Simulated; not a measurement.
# LaNbO4 (C2/c): the equilibrium volume

Aim: the volume at which the pressure of LaNbO4 (C2/c) vanishes.

Program: an electronic-structure code. Level of theory: DFT PBE, scalar-relativistic, plane waves, PAW. These are calculated values, not measurements.

**1. Starting point**

The structure is monoclinic, space group C2/c (No. 15). The conventional cell has a = 7.366 Å, b = 11.557 Å, c = 5.219 Å, α = 90.00°, β = 130.91°, γ = 90.00°. La (site symmetry 2) is surrounded by 8 O at 2.49 to 2.64 Å. Around Nb (site symmetry 2) lie 4 O at 1.85 to 1.86 Å. Around O (site symmetry 1) lie 1 Nb at 1.85 Å and 2 La at 2.49 to 2.52 Å. O (site symmetry 1) has 2 Nb at 1.86 to 2.54 Å and 2 La at 2.50 to 2.64 Å as nearest neighbours.

Coordinates:

```xyz
12
Lattice="3.6830 -5.7786 0.0000 3.6830 5.7786 0.0000 -3.4172 0.0000 3.9441" Properties=species:S:1:pos:R:3 pbc="T T T"
La    1.1201   -1.5071    2.9581
La    2.8287    1.5071    0.9860
Nb    1.1201    4.5686    2.9581
Nb    2.8287   -4.5686    0.9860
O     2.4776    3.3643    2.6019
O    -0.2374    3.3643    3.3142
O     1.4712   -3.3643    1.3422
O     4.1862   -3.3643    0.6299
O     1.0642   -0.4369    0.6973
O     4.5931   -0.4369    1.2747
O     2.8845    0.4369    3.2468
O    -0.6444    0.4369    2.6694
```

**2. The first run (PBE, 4×4×4 mesh)**

input.yaml reads:

```yaml
crystal:
  lattice:
    - [3.68299266, -5.77863506, 0.0]
    - [3.68299266, 5.77863506, 0.0]
    - [-3.41724725, 0.0, 3.94410085]
  atoms:
    - { symbol: La, position: [0.6304, 0.3696, 0.75] }
    - { symbol: La, position: [0.3696, 0.6304, 0.25] }
    - { symbol: Nb, position: [0.1047, 0.8953, 0.75] }
    - { symbol: Nb, position: [0.8953, 0.1047, 0.25] }
    - { symbol: O, position: [0.3513, 0.9335, 0.6597] }
    - { symbol: O, position: [0.0665, 0.6487, 0.8403] }
    - { symbol: O, position: [0.6487, 0.0665, 0.3403] }
    - { symbol: O, position: [0.9335, 0.3513, 0.1597] }
    - { symbol: O, position: [0.2643, 0.1887, 0.1768] }
    - { symbol: O, position: [0.8113, 0.7357, 0.3232] }
    - { symbol: O, position: [0.7357, 0.8113, 0.8232] }
    - { symbol: O, position: [0.1887, 0.2643, 0.6768] }
basis:
  ecutwfc: 420
kpoints:
  mp_grid: { grid: [4, 4, 4] }
hamiltonian:
  xc: pbe
scf:
  occupations: { method: gaussian, width: 0.1 }
output:
  forces: true
  stress: true
  eigenvalues: true
```

Command:

```console
> dft run input.yaml --threads 8 --pin off --max-ram 14336MiB --backend cpu --events-out ev --progress --plain --runs-dir out
```

What it wrote:

```text
Warning: RAYON_NUM_THREADS=8 ignored (pool sized by the plan → 8); use --threads N
Engine: dft, aarch64-unknown-linux-gnu
Pseudopotentials: kind: paw
Pseudopotential: La, paw, valence charge 11, recommended cutoff 420 eV (normal), La.paw
Pseudopotential: Nb, paw, valence charge 13, recommended cutoff 420 eV (normal), Nb.paw
Pseudopotential: O, paw, valence charge 6, recommended cutoff 420 eV (normal), O.paw
Functional definition: PBE
  parameter kappa = 0.804
  parameter beta = 0.06672455060314922
  exchange = pbe_x(kappa = kappa, mu = beta*pi^2/3)
  correlation = pbe_c(beta = beta)
Crystal: 12 atoms, lattice volume = 167.882 Å³
Basis set: ecut = 420 eV, 3283 PW (Γ), exchange–correlation on 96×96×72 points (8 copies of the dense FFT grid, shifted against one another)
Bands: 60, of which v1, the nominal top of the filled ones, is band 48 counted from 1 (47 counted from 0)
Symmetry: 4 space group operations
Space group: C2/c (ITA 15), of the structure as read, at distance tolerance 5.5e-5 Å
k-points: 24 of 64
Non-local potential: La, projectors of the file, l = 0: 3, l = 1: 2, l = 2: 2, l = 3: 3
Non-local potential: Nb, projectors of the file, l = 0: 3, l = 1: 2, l = 2: 2, l = 3: 1
Non-local potential: O, projectors of the file, l = 0: 2, l = 1: 2, l = 2: 1
PAW form: soft (Blöchl's): semilocal exchange-correlation on the pseudo side does not see the compensation charge
PAW one-centre angular grid: La, 590 points (default); XC on 64 Gauss nodes
PAW one-centre angular grid: Nb, 590 points (default); XC on 64 Gauss nodes
PAW one-centre angular grid: O, 110 points (default); XC on 64 Gauss nodes
Initial density: superposition of atomic densities (neutral atoms: chi_scale 0, normalization atom), corrected by the library's trained network
Initial wavefunctions: pseudopotential atomic-orbital guess
Functional: x = pbe(κ = 0.804, μ = 0.2195149727645171), c = pbe(β = 0.06672455060314922)
SCF iter   1: F=—  HF=-26161.927154 eV  |F-HF|=—  |Δ(HF+E_count)|=         —  Δρ=2.33e-3  dr2=3.88e-3  ethr=1.77e-3  ⟨swp⟩=5.5  Hψ=5399  notcnv=0
preconditioner: auto → Resta (q_TF=auto, 2.486 Å⁻¹)  ε∞=5.7  [insulator: Δε(μ)=3.813 eV  Ē_g=11.523 eV  σ=0.100 eV  W_gap=1.00  n_scr=36 (ndim 8)  ℏωp=25.0 eV  f_vac=0.030  D(μ)=0.00/eV (n_scr^D=0)  ε∞_Penn≈5.7]
SCF iter   2: F=—  HF=-26161.930450 eV  |F-HF|=—  |Δ(HF+E_count)|=   3.30e-3  Δρ=1.27e-3  dr2=9.37e-4  ethr=4.04e-6  ⟨swp⟩=2.8  Hψ=2907  notcnv=0  defer=1
SCF iter   3: F=—  HF=-26161.931783 eV  |F-HF|=—  |Δ(HF+E_count)|=   1.33e-3  Δρ=5.25e-4  dr2=3.49e-4  ethr=9.76e-7  ⟨swp⟩=2.0  Hψ=2164  notcnv=0  defer=1
automatic band count: iteration 3 solves 55 bands in place of 60: the levels show a gap, and the empty bands left out lie too high to hold charge; the band table lists the bands solved (type scf.n_extra_bands for more)
SCF iter   4: F=—  HF=-26161.931820 eV  |F-HF|=—  |Δ(HF+E_count)|=   3.77e-5  Δρ=1.11e-4  dr2=2.17e-5  ethr=3.63e-7  ⟨swp⟩=2.0  Hψ=1934  notcnv=0  defer=1
SCF iter   5: F=—  HF=-26161.931756 eV  |F-HF|=—  |Δ(HF+E_count)|=   6.44e-5  Δρ=4.80e-5  dr2=3.79e-6  ethr=2.26e-8  ⟨swp⟩=2.0  Hψ=1852  notcnv=0  defer=1
SCF iter   6: F=—  HF=-26161.931758 eV  |F-HF|=—  |Δ(HF+E_count)|=   2.36e-6  Δρ=2.88e-5  dr2=1.31e-6  ethr=3.95e-9  ⟨swp⟩=2.0  Hψ=2167  notcnv=0  defer=1
SCF iter   7: F=-26161.931758 eV  HF=-26161.931758 eV  |F-HF|=6.47e-8  |Δ(HF+E_count)|=   1.23e-7  Δρ=6.91e-6  dr2=6.77e-8  ethr=1.04e-10  ⟨swp⟩=13.0  Hψ=6986  notcnv=0
SCF 1 converged in 7 iterations: F = -26161.931758 eV  dr2 = 6.77e-8
SCF converged after 7 iterations
Free energy (F): -26161.931758 eV
Harris-Foulkes:  -26161.931758 eV  (|F-HF|=6.47e-8)
Internal energy: -26161.931758 eV  (E = F + TS)
E sigma→0 (E₀):  -26161.931758 eV
Fermi energy:    10.846782 eV
--- Per-component energies (eV) ---
  E_band       = -362.775575
  E_kinetic    = 2580.738626
  E_local      = -5567.803461  (includes V_loc(G=0)·N_el)
  E_nonlocal   = 807.862372
  E_hartree    = 1961.539199
  E_xc         = -1224.373625
  E_vxc        = -1479.323150  (∫ρ·V_xc dr)
  E_paw        = -18243.100401  (= ΣΔE_a)
  E_vpaw       = -627.346295  (= ΣTr[D̂ρ^β])
  E_aug_tail   = 0.019668  (compensation charges beyond the density's cutoff)
  E_ewald      = -6476.814136
  E_smearing   = -0.000000  (= −TS)
  E_closure    = -0.000000  (closes the sum)
  Σ components = -26161.931758   (vs F -26161.931758, Δ=0.00e0)
--- Forces (eV/Å), atoms counted from 1 ---
  atom   1  La    -0.00000000    -0.14462831     0.00000000
  atom   2  La     0.00000000     0.14462831     0.00000000
  atom   3  Nb    -0.00000000    -1.04031585     0.00000000
  atom   4  Nb     0.00000000     1.04031585     0.00000000
  atom   5  O      0.95452715     0.03704973    -0.12555470
  atom   6  O     -0.95452715     0.03704973     0.12555470
  atom   7  O     -0.95452715    -0.03704973     0.12555470
  atom   8  O      0.95452715    -0.03704973    -0.12555470
  atom   9  O      0.65991419     1.00227519     1.49474353
  atom  10  O     -0.65991419     1.00227519    -1.49474353
  atom  11  O     -0.65991419    -1.00227519    -1.49474353
  atom  12  O      0.65991419    -1.00227519     1.49474353
  max |Σ_I F_I| component: 0.00e0 eV/Å
--- Stress (GPa, compression-positive) ---
        3.133751       0.000000       1.235293
        0.000000       2.842988       0.000000
        1.235293       0.000000       8.689360
  P = ⅓ Tr σ = 4.8887 GPa (48.887 kbar)
--- Band table (eV; the first three rows and the last of 24) ---
  k-point 0: bands = ["-45.0488", "-45.0397", "-21.4813", "-21.4291", "-21.4124", "-21.3685", "-21.3627", "-21.3234", "-21.0366", "-20.9300", "-8.0392", "-7.6429", "-7.5429", "-7.4597", "-7.4392", "-7.2776", "-7.0773", "-6.8951", "-4.4913", "-4.4374", "-4.2351", "-4.0590", "-4.0055", "-4.0004", "4.7134", "4.9830", "5.0515", "5.1079", "5.2051", "5.4412", "6.0679", "6.1026", "6.1916", "6.5078", "6.7512", "6.7746", "7.0587", "7.3086", "7.3716", "7.5870", "7.6313", "7.7309", "8.0478", "8.2385", "8.2398", "8.3373", "8.4804", "8.9330", "12.9627", "13.1085", "13.3927", "13.5682", "13.6647", "13.7114", "13.7962"]
  k-point 1: bands = ["-45.0475", "-45.0411", "-21.4779", "-21.4500", "-21.4081", "-21.3753", "-21.3553", "-21.3262", "-21.0057", "-20.9438", "-8.1802", "-7.7424", "-7.7415", "-7.4165", "-7.3141", "-7.0998", "-7.0254", "-6.7656", "-4.6370", "-4.2549", "-4.2447", "-4.1848", "-4.1461", "-3.8613", "4.7906", "4.8064", "4.9208", "5.3941", "5.5638", "5.7132", "5.7477", "6.1102", "6.1971", "6.3825", "6.5969", "6.9537", "6.9826", "7.2640", "7.3907", "7.4878", "7.5269", "7.9205", "8.1306", "8.2155", "8.2412", "8.3609", "8.5218", "8.6473", "12.8417", "13.1533", "13.4737", "13.4756", "13.6865", "13.7298", "13.8021"]
  k-point 2: bands = ["-45.0442", "-45.0442", "-21.4664", "-21.4664", "-21.3913", "-21.3913", "-21.3385", "-21.3385", "-20.9754", "-20.9754", "-7.8134", "-7.8134", "-7.6728", "-7.6728", "-7.2870", "-7.2870", "-6.9318", "-6.9318", "-4.5093", "-4.5093", "-4.1301", "-4.1301", "-3.9827", "-3.9827", "5.0399", "5.0399", "5.3579", "5.3579", "5.5036", "5.5036", "6.0279", "6.0279", "6.3487", "6.3487", "6.5559", "6.5559", "7.2044", "7.2044", "7.5712", "7.5712", "7.7040", "7.7040", "7.9994", "7.9994", "8.1978", "8.1978", "8.3888", "8.3888", "12.8121", "12.8121", "13.3242", "13.3242", "13.7223", "13.7223", "13.7826"]
  k-point 23: bands = ["-45.0442", "-45.0442", "-21.4681", "-21.4681", "-21.3898", "-21.3898", "-21.3386", "-21.3386", "-20.9751", "-20.9751", "-7.7500", "-7.7500", "-7.6339", "-7.6339", "-7.3150", "-7.3150", "-7.0473", "-7.0473", "-4.5194", "-4.5194", "-4.2366", "-4.2366", "-3.7994", "-3.7994", "4.9406", "4.9406", "5.3542", "5.3542", "5.7456", "5.7456", "5.9428", "5.9428", "6.4270", "6.4270", "6.5494", "6.5494", "6.9092", "6.9092", "7.2689", "7.2689", "7.7930", "7.7930", "7.9798", "7.9798", "8.4439", "8.4439", "8.4743", "8.4743", "12.9867", "12.9867", "13.4681", "13.4681", "13.6814", "13.6814", "13.7457"]
```

It took 2.5 s on 8 threads of Arm Neoverse V1, shared host; peak memory 0.89 GiB.

Read off: volume 13.990 Å³/atom, pressure 4.89 GPa, gap on the mesh 3.83 eV.

**3. Relaxing cell and atoms (PBE, 4×4×6 mesh)**

Edit input.yaml of step 2 so:

```diff
@@ -21,3 +21,3 @@
 kpoints:
-  mp_grid: { grid: [4, 4, 4] }
+  mp_grid: { grid: [4, 4, 6] }
 hamiltonian:
@@ -30 +30,6 @@
   eigenvalues: true
+relax:
+  adjacent_minimum: "off"
+  f_tol: 0.05
+  max_steps: 80
+  cell: { stress_tol: 0.5 }
```

Command:

```console
> dft run input.yaml --threads 8 --pin off --max-ram 14336MiB --backend cpu --events-out ev --progress --plain --runs-dir out
```

What it wrote:

```text
Warning: RAYON_NUM_THREADS=8 ignored (pool sized by the plan → 8); use --threads N
[... 10 set-up lines as earlier in the session ...]
Crystal: 12 atoms, lattice volume = 167.882 Å³
Basis set: ecut = 420 eV, 3283 PW (Γ), exchange–correlation on 96×96×72 points (8 copies of the dense FFT grid, shifted against one another)
Bands: 60, of which v1, the nominal top of the filled ones, is band 48 counted from 1 (47 counted from 0)
[... 2 set-up lines as earlier in the session ...]
k-points: 34 of 96
[... 10 set-up lines as earlier in the session ...]
SCF iter   1: F=—  HF=-26161.927174 eV  |F-HF|=—  |Δ(HF+E_count)|=         —  Δρ=2.33e-3  dr2=3.87e-3  ethr=1.77e-3  ⟨swp⟩=5.2  Hψ=7600  notcnv=0
preconditioner: auto → Resta (q_TF=auto, 2.486 Å⁻¹)  ε∞=5.7  [insulator: Δε(μ)=3.813 eV  Ē_g=11.523 eV  σ=0.100 eV  W_gap=1.00  n_scr=36 (ndim 8)  ℏωp=25.0 eV  f_vac=0.030  D(μ)=0.00/eV (n_scr^D=0)  ε∞_Penn≈5.7]
SCF iter   2: F=—  HF=-26161.930431 eV  |F-HF|=—  |Δ(HF+E_count)|=   3.26e-3  Δρ=1.27e-3  dr2=9.37e-4  ethr=4.03e-6  ⟨swp⟩=2.8  Hψ=4118  notcnv=0  defer=1
SCF iter   3: F=—  HF=-26161.931762 eV  |F-HF|=—  |Δ(HF+E_count)|=   1.33e-3  Δρ=5.25e-4  dr2=3.48e-4  ethr=9.76e-7  ⟨swp⟩=2.0  Hψ=3070  notcnv=0  defer=1
SCF iter   4: F=—  HF=-26161.931803 eV  |F-HF|=—  |Δ(HF+E_count)|=   4.04e-5  Δρ=1.11e-4  dr2=2.19e-5  ethr=3.63e-7  ⟨swp⟩=2.0  Hψ=2727  notcnv=0  defer=1
SCF iter   5: F=—  HF=-26161.931735 eV  |F-HF|=—  |Δ(HF+E_count)|=   6.75e-5  Δρ=4.87e-5  dr2=3.89e-6  ethr=2.28e-8  ⟨swp⟩=2.0  Hψ=2619  notcnv=0  defer=1
SCF iter   6: F=—  HF=-26161.931737 eV  |F-HF|=—  |Δ(HF+E_count)|=   2.30e-6  Δρ=2.86e-5  dr2=1.30e-6  ethr=4.05e-9  ⟨swp⟩=2.0  Hψ=3070  notcnv=0  defer=1
SCF iter   7: F=-26161.931738 eV  HF=-26161.931738 eV  |F-HF|=6.66e-8  |Δ(HF+E_count)|=   1.39e-7  Δρ=6.67e-6  dr2=6.53e-8  ethr=1.04e-10  ⟨swp⟩=11.5  Hψ=11378  notcnv=0
SCF 1 converged in 7 iterations: F = -26161.931738 eV  dr2 = 6.53e-8
relax step   1: F+E_penalty+E_count = -26161.93173768 eV  Δ(F+E_penalty+E_count) = +0.000e0 eV  max|allowed force component| = 1.495e0 eV/Å  Δτ_max = 0.0000 Å  P = +4.889 GPa  Ω = 167.882 Å³  (7 SCF iters, dr2 threshold 1.00e-7 eV, accepted)
[... from here on, the SCF cycles and remarks between the steps are left out ...]
relax step   2: F+E_penalty+E_count = -26161.90335377 eV  Δ(F+E_penalty+E_count) = +2.838e-2 eV  max|allowed force component| = 9.059e-1 eV/Å  Δτ_max = 0.1928 Å  P = +1.788 GPa  Ω = 168.675 Å³  energy of the carried Pulay correction = -2.757e-3 eV  (8 SCF iters, dr2 threshold 1.20e-6 eV, rejected (line search))
relax step   3: F+E_penalty+E_count = -26162.29616812 eV  Δ(F+E_penalty+E_count) = -3.644e-1 eV  max|allowed force component| = 3.073e-1 eV/Å  Δτ_max = 0.0891 Å  P = +0.718 GPa  Ω = 170.006 Å³  energy of the carried Pulay correction = -7.358e-3 eV  (10 SCF iters, accepted)
relax step   4: F+E_penalty+E_count = -26162.31157781 eV  Δ(F+E_penalty+E_count) = -1.541e-2 eV  max|allowed force component| = 2.696e-1 eV/Å  Δτ_max = 0.0147 Å  P = -0.049 GPa  Ω = 170.513 Å³  energy of the carried Pulay correction = -9.100e-3 eV  (7 SCF iters, dr2 threshold 1.20e-6 eV, accepted)
relax step   5: F+E_penalty+E_count = -26162.31966991 eV  Δ(F+E_penalty+E_count) = -8.092e-3 eV  max|allowed force component| = 1.326e-1 eV/Å  Δτ_max = 0.0361 Å  P = +0.240 GPa  Ω = 170.851 Å³  energy of the carried Pulay correction = -1.026e-2 eV  (7 SCF iters, dr2 threshold 1.20e-6 eV, accepted)
relax step   6: F+E_penalty+E_count = -26162.32413421 eV  Δ(F+E_penalty+E_count) = -4.464e-3 eV  max|allowed force component| = 9.406e-2 eV/Å  Δτ_max = 0.0356 Å  P = -0.025 GPa  Ω = 171.748 Å³  energy of the carried Pulay correction = -1.332e-2 eV  (8 SCF iters, dr2 threshold 1.10e-6 eV, accepted)
relax step   7: F+E_penalty+E_count = -26162.32647343 eV  Δ(F+E_penalty+E_count) = -2.339e-3 eV  max|allowed force component| = 1.020e-1 eV/Å  Δτ_max = 0.0160 Å  P = +0.042 GPa  Ω = 171.737 Å³  energy of the carried Pulay correction = -1.329e-2 eV  (6 SCF iters, dr2 threshold 7.47e-7 eV, accepted)
relax step   8: F+E_penalty+E_count = -26162.32817293 eV  Δ(F+E_penalty+E_count) = -1.700e-3 eV  max|allowed force component| = 3.919e-2 eV/Å  Δτ_max = 0.0255 Å  P = +0.039 GPa  Ω = 171.991 Å³  energy of the carried Pulay correction = -1.415e-2 eV  (7 SCF iters, dr2 threshold 6.50e-7 eV, accepted)
relax step   9: F+E_penalty+E_count = -26162.35037259 eV  Δ(F+E_penalty+E_count) = -2.220e-2 eV  max|allowed force component| = 3.890e-2 eV/Å  Δτ_max = 0.0000 Å  P = +0.251 GPa  Ω = 171.991 Å³  stress off target by 4.64e-1 GPa  SCF on the basis re-selected at this cell (its energy is not comparable with the rows above)  (5 SCF iters)
basis re-selected at this cell: Δ(F+E_penalty+E_count) = -2.220e-2 eV, ΔP = +0.212 GPa vs the last step (what re-selecting the basis moved, of the pressure what is left beyond the Pulay correction that the steps carried, after the strain that the cell walked since its last selection, with what the two solves' SCF thresholds leave and, on support functions, any second-order correction that the steps lacked; it is no measure of the basis error at this ecutwfc). This SCF's stress stands 4.64e-1 GPa from its target on what of the cell is left free (relax.cell.stress_tol is 5.00e-1 GPa) and its largest allowed force component is 3.89e-2 eV/Å (relax.f_tol is 5.00e-2 eV/Å): within both
SCF converged after 5 iterations
Free energy (F): -26162.350373 eV
Harris-Foulkes:  -26162.350373 eV  (|F-HF|=1.12e-9)
Internal energy: -26162.350373 eV  (E = F + TS)
E sigma→0 (E₀):  -26162.350373 eV
Fermi energy:    10.449840 eV
--- Per-component energies (eV) ---
  E_band       = -395.459147
  E_kinetic    = 2572.239548
  E_local      = -5510.317119  (includes V_loc(G=0)·N_el)
  E_nonlocal   = 807.571304
  E_hartree    = 1918.679052
  E_xc         = -1222.161673
  E_vxc        = -1476.289823  (∫ρ·V_xc dr)
  E_paw        = -18242.074558  (= ΣΔE_a)
  E_vpaw       = -626.042507  (= ΣTr[D̂ρ^β])
  E_aug_tail   = 0.019493  (compensation charges beyond the density's cutoff)
  E_ewald      = -6486.306418
  E_smearing   = -0.000000  (= −TS)
  E_closure    = -0.000000  (closes the sum)
  Σ components = -26162.350373   (vs F -26162.350373, Δ=0.00e0)
--- Forces (eV/Å), atoms counted from 1 ---
  atom   1  La     0.00000000    -0.01714426     0.00000000
  atom   2  La     0.00000000     0.01714426     0.00000000
  atom   3  Nb     0.00000000     0.01678437     0.00000000
  atom   4  Nb     0.00000000    -0.01678437     0.00000000
  atom   5  O      0.01135174    -0.01212413    -0.00846015
  atom   6  O     -0.01135174    -0.01212413     0.00846015
  atom   7  O     -0.01135174     0.01212413     0.00846015
  atom   8  O      0.01135174     0.01212413    -0.00846015
  atom   9  O     -0.01032633     0.00551251    -0.03889644
  atom  10  O      0.01032633     0.00551251     0.03889644
  atom  11  O      0.01032633    -0.00551251     0.03889644
  atom  12  O     -0.01032633    -0.00551251    -0.03889644
  max |Σ_I F_I| component: 4.34e-18 eV/Å
--- Stress (GPa, compression-positive) ---
        0.381093       0.000000      -0.186832
        0.000000       0.328990       0.000000
       -0.186832       0.000000       0.044118
  P = ⅓ Tr σ = 0.2514 GPa (2.514 kbar)
--- Band table (eV; the first three rows and the last of 34) ---
  k-point 0: bands = ["-45.5681", "-45.5641", "-21.9065", "-21.8882", "-21.8664", "-21.8408", "-21.8344", "-21.8134", "-21.2750", "-21.1714", "-8.2973", "-8.0309", "-7.8532", "-7.7633", "-7.7379", "-7.6052", "-7.5136", "-7.3437", "-4.7640", "-4.5719", "-4.5522", "-4.3729", "-4.2579", "-4.1900", "4.6490", "4.7327", "4.8720", "4.8955", "5.0278", "5.4113", "5.7489", "5.9011", "6.0387", "6.0553", "6.3291", "6.3473", "6.7589", "6.8805", "6.8990", "7.1457", "7.1968", "7.3776", "7.4493", "7.6965", "7.8641", "7.9819", "8.3062", "8.4422", "12.7327", "12.7909", "13.0320", "13.0862", "13.3706", "13.4247", "13.5162", "13.5497", "13.5555", "13.6445", "13.6707", "13.6887"]
[... 3 lines left out ...]
--- Relaxed structure (8 steps of the walk, 7 accepted, 1 SCFs on fresh bases) ---
  F+E_penalty+E_count = -26162.35037259 eV   max|allowed force component| = 3.890e-2 eV/Å   (the final SCF, on the basis selected at the relaxed cell)
  cell:  # Å, volume = 171.9914 Å³
    - [3.7663231245308757, -5.8495738911179, -0.06338335241545295]
    - [3.7663231245308757, 5.8495738911179, -0.06338335241545295]
    - [-3.562441982725043, -5.96573696144086e-33, 3.963278825363872]
  atoms:
    - { symbol: La, position: [0.6266887148085669, 0.37331128519143286, 0.7499999999999999] }
    - { symbol: La, position: [0.373311285191433, 0.626688714808567, 0.24999999999999994] }
    - { symbol: Nb, position: [0.11434220822686192, 0.8856577917731379, 0.7499999999999999] }
    - { symbol: Nb, position: [0.885657791773138, 0.11434220822686203, 0.24999999999999994] }
    - { symbol: O, position: [0.35776727666411723, 0.9448873184052338, 0.6578588566029381] }
    - { symbol: O, position: [0.05511268159476612, 0.6422327233358825, 0.8421411433970616] }
    - { symbol: O, position: [0.6422327233358824, 0.05511268159476601, 0.3421411433970615] }
    - { symbol: O, position: [0.9448873184052338, 0.3577672766641174, 0.15785885660293836] }
    - { symbol: O, position: [0.2812782343749092, 0.20798947182115904, 0.1682175358627385] }
    - { symbol: O, position: [0.7920105281788412, 0.718721765625091, 0.3317824641372614] }
    - { symbol: O, position: [0.7187217656250909, 0.7920105281788411, 0.8317824641372615] }
    - { symbol: O, position: [0.20798947182115884, 0.28127823437490895, 0.6682175358627381] }
```

It took 36 s on 8 threads of Arm Neoverse V1, shared host; peak memory 1 GiB.

Step by step:

```
step  energy from step 1 (meV/atom)  largest force component (eV/Å)  pressure (GPa)  volume (Å³/atom)
   1                            0.0                           1.495            4.89            13.990
   2                            2.4                           0.906            1.79            14.056
   3                          -30.4                           0.307            0.72            14.167
   4                          -31.7                           0.270           -0.05            14.209
   5                          -32.3                           0.133            0.24            14.238
   6                          -32.7                           0.094           -0.02            14.312
   7                          -32.9                           0.102            0.04            14.311
   8                          -33.0                           0.039            0.04            14.333
   9                          -34.9                           0.039            0.25            14.333
```

Step 1 is the start. Step 2 was tried and not accepted. Step 9 repeats the geometry before it on a plane-wave basis chosen anew for the final cell, which shifts the energy by -1.8 meV/atom.

Result: volume 14.333 Å³/atom, pressure 0.25 GPa, gap on the mesh 4.00 eV.

[end of part 1 of 2]
